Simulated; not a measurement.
Ta2O5:

```
Ta O
1.0
    -2.65173    2.65173    4.79352
     2.65173   -2.65173    4.79352
     2.65173    2.65173   -4.79352
Ta O
2 5
Direct
  0.80191 0.80191 0.00000
  0.19809 0.19809 0.00000
  0.50000 0.50000 0.50000
  0.00000 0.00000 0.50000
  0.00000 0.50000 0.00000
  0.50000 0.00000 0.00000
  0.00000 0.00000 0.00000
```

The cell comes from a database or a generator and needn't be the stable form of this composition.

- Program: an electronic-structure code
- Task: relaxation of cell and atoms
- Functional: PBEsol
- Potentials or basis: built-in PAW
- Cutoff: 420 eV (not typed: the program's choice for these potentials)
- k mesh: 5 × 5 × 5
- Occupations: fermi-dirac, width 0.05 eV
- Spin: no spin polarisation

At the start: volume 19.26 Å³/atom.

Q: Where does the relaxation end?

A: It ends after 7 steps and the volume is 18.80 Å³/atom (-2.4 %); space group I4/mmm (No. 139, to 0.05 Å).

The path:
```
step  energy change (eV)  largest force (eV/Å)  volume (Å³)
   1              0.0000                0.1171       134.83
   2             -0.0585                0.0528       131.23
   3             -0.0581                0.0229       131.66
   4             -0.0581                0.0057       131.69
   5             -0.0497                0.0061       131.69
   6             -0.0500                0.0031       131.60
   7             -0.0498                0.0030       131.60
```

Final structure:
```
CELL_PARAMETERS angstrom
-2.62041 2.62041 4.79131
2.62041 -2.62041 4.79131
2.62041 2.62041 -4.79131
ATOMIC_POSITIONS crystal
Ta 0.80336 0.80336 0.00000
Ta 0.19664 0.19664 0.00000
O 0.50000 0.50000 0.50000
O 0.00000 0.00000 0.50000
O 0.00000 0.50000 0.00000
O 0.50000 0.00000 0.00000
O 0.00000 0.00000 0.00000
```

Caveat: the plane-wave basis is chosen anew once the cell has moved, so the energies of steps on either side of that aren't comparable; the pressure holds a Pulay correction of +0.5 GPa for the finite cutoff; the PAW data sets come from PBE, with cores solved anew for the run's functional, which leaves a small shift of forces and pressure.

Timing: a run of the PBEsol cell relaxation behind this (7 atoms in its input) needed 11 s on 4 threads of Arm Neoverse V1, with a peak memory of 0.51 GiB. Command: `dft run input.yaml --threads 4 --pin off --max-ram 11264MiB --backend cpu --events-out ev --progress --plain --runs-dir out`. The host was shared with other jobs. The program was a development build.
